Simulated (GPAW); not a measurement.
# TmSb (Fm-3m) in GPAW: single point with PBE

Aim: the single point of TmSb with PBE.

Program: GPAW 26.7.0. These are calculated values, not measurements. Logs are shortened: lines on timing, memory, paths and dates and some standing lists are left out, and cuts for length are marked. The log counts tension as positive stress, the text compression.

## 1. The structure

The structure is cubic, space group Fm-3m (No. 225). Conventional cell: a = 6.105 Å, b = 6.105 Å, c = 6.105 Å, α = 90.00°, β = 90.00°, γ = 90.00°. Around Tm (site symmetry m-3m) lie 6 Sb at 3.05 Å. Sb (site symmetry m-3m) is surrounded by 6 Tm at 3.05 Å.

## 2. Single point, PBE, collinear spin, ferromagnetic start

Input file run.py:

```python
from ase import Atoms
from ase.dft.bandgap import bandgap
from ase.io import write
from ase.units import GPa
from gpaw import GPAW, PW

atoms = Atoms(['Tm', 'Sb'],
              cell=[[0.0, 3.0527, 3.0527],
                    [3.0527, 0.0, 3.0527],
                    [3.0527, 3.0527, 0.0]],
              scaled_positions=[[0.5, 0.5, 0.5],
                                [0.0, 0.0, 0.0]],
              pbc=True)
atoms.set_initial_magnetic_moments([3.5, 0.0])

calc = GPAW(mode=PW(800),
            xc='PBE',
            kpts={'size': (8, 8, 8), 'gamma': True},
            occupations={'name': 'fermi-dirac', 'width': 0.05},
            nbands=34,
            convergence={'density': 1e-05, 'energy': 1e-05},
            maxiter=150,
            txt='gpaw.txt')
atoms.calc = calc
energy = atoms.get_potential_energy()
forces = atoms.get_forces()
stress = atoms.get_stress()
calc.write('gs.gpw')
write('result.traj', atoms)
print(f'Energy: {energy:.6f} eV')
print('Forces (eV/A):')
print(forces.round(4))
print('Stress (GPa):', (stress / GPa).round(3))
print('Moments:', calc.get_magnetic_moments().round(3))
print('Fermi level:', round(calc.get_fermi_level(), 4), 'eV')
print(f'Gap: {bandgap(calc)[0]:.4f} eV, direct: {bandgap(calc, direct=True)[0]:.4f} eV')
```

Potentials or basis: GPAW PAW data sets (gpaw-data 1.2.1), pw.

Command:

```
$ OMP_NUM_THREADS=1 python run.py
```

gpaw.txt:

```text
__  _  _
 | _ |_)|_||  |
 |__||  | ||/\| - 26.7.0

Input parameters:
  mode=PW(ecut=800.0),
  convergence={'density': 1e-05, 'energy': 1e-05},
  kpts=MonkhorstPack(size=(8, 8, 8), gamma=True),
  maxiter=150,
  nbands=34,
  occupations=Occupations(name='fermi-dirac', width=0.05),
  xc=XC(name='PBE')

Diagonalizing LCAO Hamiltonian
Converting LCAO to pw mode

                Tm

       Sb

Atoms  # Å, Bohr magnetons
|   | symbol |        x |        y |        z |    initial magnetic moments |
|---|--------|----------|----------|----------|-----------------------------|
| 0 |     Tm | 3.052700 | 3.052700 | 3.052700 | ( 0.0000,  0.0000,  3.5000) |
| 1 |     Sb | 0.000000 | 0.000000 | 0.000000 | ( 0.0000,  0.0000,  0.0000) |

Unit cell  # Å
| periodic |        x |        y |        z |  lengths |    angles |
|----------|----------|----------|----------|----------|-----------|
|      yes | 0.000000 | 3.052700 | 3.052700 | 4.317170 | 60.000000 |
|      yes | 3.052700 | 0.000000 | 3.052700 | 4.317170 | 60.000000 |
|      yes | 3.052700 | 3.052700 | 0.000000 | 4.317170 | 60.000000 |

Number of symmetries: 48
Symmetry operations  # r_c * U_cc + t_c -> r_c
|    | kind |            matrix            |
|----|------|------------------------------|
|  0 |  σ   |  1, 0, 0,  1, 0,-1,  1,-1, 0 |
|  1 |  C2  |  1, 0, 0,  1,-1, 0,  1, 0,-1 |
|  2 |  E   |  1, 0, 0,  0, 1, 0,  0, 0, 1 |
|  3 |  σ   |  1, 0, 0,  0, 0, 1,  0, 1, 0 |
|  4 |  C4  |  1, 0,-1,  1, 0, 0,  1,-1, 0 |
|  5 |  S6  |  1, 0,-1,  1,-1, 0,  1, 0, 0 |
|  6 |  σ   |  1, 0,-1,  0, 1,-1,  0, 0,-1 |
|  7 |  C3  |  1, 0,-1,  0, 0,-1,  0, 1,-1 |
|  8 |  S6  |  1,-1, 0,  1, 0, 0,  1, 0,-1 |
|  9 |  C4  |  1,-1, 0,  1, 0,-1,  1, 0, 0 |
| 10 |  C3  |  1,-1, 0,  0,-1, 1,  0,-1, 0 |
| 11 |  σ   |  1,-1, 0,  0,-1, 0,  0,-1, 1 |
| 12 |  σ   |  0, 1, 0,  1, 0, 0,  0, 0, 1 |
| 13 |  C4  |  0, 1, 0,  0, 1,-1, -1, 1, 0 |
| 14 |  C3  |  0, 1, 0,  0, 0, 1,  1, 0, 0 |
| 15 |  S6  |  0, 1, 0, -1, 1, 0,  0, 1,-1 |
| 16 |  C2  |  0, 1,-1,  1, 0,-1,  0, 0,-1 |
| 17 |  σ   |  0, 1,-1,  0, 1, 0, -1, 1, 0 |
| 18 |  S4  |  0, 1,-1,  0, 0,-1,  1, 0,-1 |
| 19 |  C4  |  0, 1,-1, -1, 1, 0,  0, 1, 0 |
| 20 |  C3  |  0, 0, 1,  1, 0, 0,  0, 1, 0 |
| 21 |  σ   |  0, 0, 1,  0, 1, 0,  1, 0, 0 |
| 22 |  S6  |  0, 0, 1,  0,-1, 1, -1, 0, 1 |
| 23 |  C4  |  0, 0, 1, -1, 0, 1,  0,-1, 1 |
| 24 |  S4  |  0, 0,-1,  1, 0,-1,  0, 1,-1 |
| 25 |  C3  |  0, 0,-1,  0, 1,-1,  1, 0,-1 |
| 26 |  C2  |  0, 0,-1,  0,-1, 0, -1, 0, 0 |
| 27 |  S6  |  0, 0,-1, -1, 0, 0,  0,-1, 0 |
| 28 |  S4  |  0,-1, 1,  1,-1, 0,  0,-1, 0 |
| 29 |  C4  |  0,-1, 1,  0, 0, 1, -1, 0, 1 |
| 30 |  C2  |  0,-1, 1,  0,-1, 0,  1,-1, 0 |
| 31 |  σ   |  0,-1, 1, -1, 0, 1,  0, 0, 1 |
| 32 |  C3  |  0,-1, 0,  1,-1, 0,  0,-1, 1 |
| 33 |  S6  |  0,-1, 0,  0, 0,-1, -1, 0, 0 |
| 34 |  S4  |  0,-1, 0,  0,-1, 1,  1,-1, 0 |
| 35 |  C2  |  0,-1, 0, -1, 0, 0,  0, 0,-1 |
| 36 |  C2  | -1, 1, 0,  0, 1, 0,  0, 1,-1 |
| 37 |  S6  | -1, 1, 0,  0, 1,-1,  0, 1, 0 |
[... 124 lines left out ...]
  Trust region scale: 1.0
  Backstep threshold: 4.0
  History deletion threshold: 6.0
  Fourier metric: weight=20.0, sigma=0.015

occupation numbers:
  Fermi-Dirac:
    width: 0.0500  # eV

poisson solver:
  ecut: 6400.0  # eV

xc functional:
  name: PBE with 2 nearest neighbor stencil

convergence criteria:
- Maximum integral of absolute [dens]ity change: 1e-05 electrons / valence electron
- Maximum [total energy] change in last 3 cyles: 1e-05 eV / valence electron
- Maximum integral of absolute [eigenst]ate change: 4e-08 eV^2 / valence electron
maximum number of iterations: 150

SCF iterations
|iter     | |      energy | eigst |  dens |  magmom |
|---------|-|-------------|-------|-------|---------|
|iter:   1| |  -67.259646 | +0.95 |       |  +3.0839|
|iter:   2| |  -50.721012 | -1.08 | -0.60 |  +2.9728|
|iter:   3| | -145.965724 | +0.66 | -0.65 |  +1.3117|
|iter:   4| |  -14.500965 | +1.09 | -0.18 |  +1.5147|
|iter:   5| |  -12.434572 | -0.42 | -0.90 |  +0.5641|
|iter:   6| |  -11.853465 | -0.52 | -0.76 |  +1.1349|
|iter:   7| |   -9.438051 | -0.78 | -0.96 |  +0.4207|
|iter:   8| |  -11.815012 | -0.75 | -0.95 |  +1.1759|
|iter:   9| |   -8.084503 | -1.10 | -0.95 |  +0.6659|
|iter:  10| |  -10.462062 | -1.21 | -1.12 |  +1.1067|
|iter:  11| |   -8.363701 | -1.19 | -0.99 |  +0.7684|
|iter:  12| |   -7.930782 | -1.62 | -1.10 |  +1.2888|
|iter:  13| |   -7.819798 | -2.41 | -1.40 |  +1.2069|
|iter:  14| |   -7.959682 | -2.28 | -1.47 |  +1.4354|
|iter:  15| |   -7.778030 | -2.52 | -1.34 |  +1.2887|
|iter:  16| |   -7.778531 | -3.13 | -1.69 |  +1.4631|
|iter:  17| |   -7.768249 | -3.97 | -2.07 |  +1.4411|
|iter:  18| |   -7.770126 | -4.42 | -2.34 |  +1.4816|
|iter:  19| |   -7.768761 | -5.32 | -2.62 |  +1.4713|
|iter:  20| |   -7.768827 | -7.24 | -3.70 |  +1.4731|
|iter:  21| |   -7.768820c| -8.04c| -4.35 |  +1.4736|
|iter:  22| |   -7.768828c| -8.87c| -4.71 |  +1.4739|
|iter:  23| |   -7.768826c| -8.61c| -5.21c|  +1.4739|

Converged in 23 steps
Energy contributions relative to reference atoms: (reference = -545469.752895)

Energy contributions:
  Kinetic:         -49.521108
  Coulomb:          45.465462
  Zero:              0.884155
  External:          0.000000
  Xc:               -4.530272
  Entropy:          -0.134128
  Spinorbit:         0.000000
  ----------------------------
  Free energy:      -7.835890
  Extrapolated:     -7.768826

dipole moment: (-22.085887, -22.085887, -22.085887)  # |e|*Ang

Total magnetic moment: (0.000000, 0.000000, 1.473902)

Local magnetic moments
|        x |        y |        z |
|----------|----------|----------|
| 0.000000 | 0.000000 | 1.397091 |  # Tm   0
| 0.000000 | 0.000000 | 0.019512 |  # Sb   1

Fermi level: 7.056
Eigenvalues  # (at kpt = [0.000, 0.000, 0.000])
| band index |      eig [eV] | occ [0-1] |      eig [eV] | occ [0-1] |
|------------|---------------|-----------|---------------|-----------|
|          0 |       -42.906 |     1.000 |       -42.304 |     1.000 |
|        ... |               |           |               |           |
|          9 |        -2.561 |     1.000 |        -2.518 |     1.000 |
|         10 |         5.692 |     1.000 |         6.690 |     0.999 |
|         11 |         5.692 |     1.000 |         6.690 |     0.999 |
|         12 |         5.692 |     1.000 |         6.690 |     0.999 |
|         13 |         5.897 |     1.000 |         6.919 |     0.940 |
|         14 |         5.897 |     1.000 |         6.981 |     0.819 |
[... 8 lines left out ...]
|         23 |        10.387 |     0.000 |        10.513 |     0.000 |
|         24 |        10.387 |     0.000 |        10.513 |     0.000 |
|        ... |               |           |               |           |
|         33 |        24.763 |     0.000 |        24.878 |     0.000 |

No gap
No difference between direct/indirect transitions

Forces  # eV/Ang
|        x |        y |        z |
|----------|----------|----------|
|  0.00000 | -0.00000 | -0.00000 |  # Tm   0
| -0.00000 | -0.00000 |  0.00000 |  # Sb   1

Stress tensor  # eV/Ang^3
|         x |         y |         z |
|-----------|-----------|-----------|
| -0.023228 |  0.000000 |  0.000000 |
|  0.000000 | -0.023228 | -0.000000 |
|  0.000000 | -0.000000 | -0.023228 |

# Writing to gs.gpw (mode='')
```

Run time: 5 min. Hardware: 1 thread of Arm Neoverse V2, shared host; peak memory 0.32 GiB.

Results:

```
Free energy            : -7.8359 eV
Pressure               : 3.7 GPa
Band gap on the k mesh : none (metal or under the smearing width)
Net moment             : 1.47 μB per cell
Site moments           : Tm +1.40; Sb +0.02 μB
```

Caveat: one-centre terms of the f shell are cut off; the magnetic or orbital state may not be the lowest; spin-orbit coupling is left out, which moves the levels of the heavy elements; without U or exact exchange the f levels are misplaced, which can close gaps and shift moments and volumes. The state reached can hang on the start; a lower one may exist.
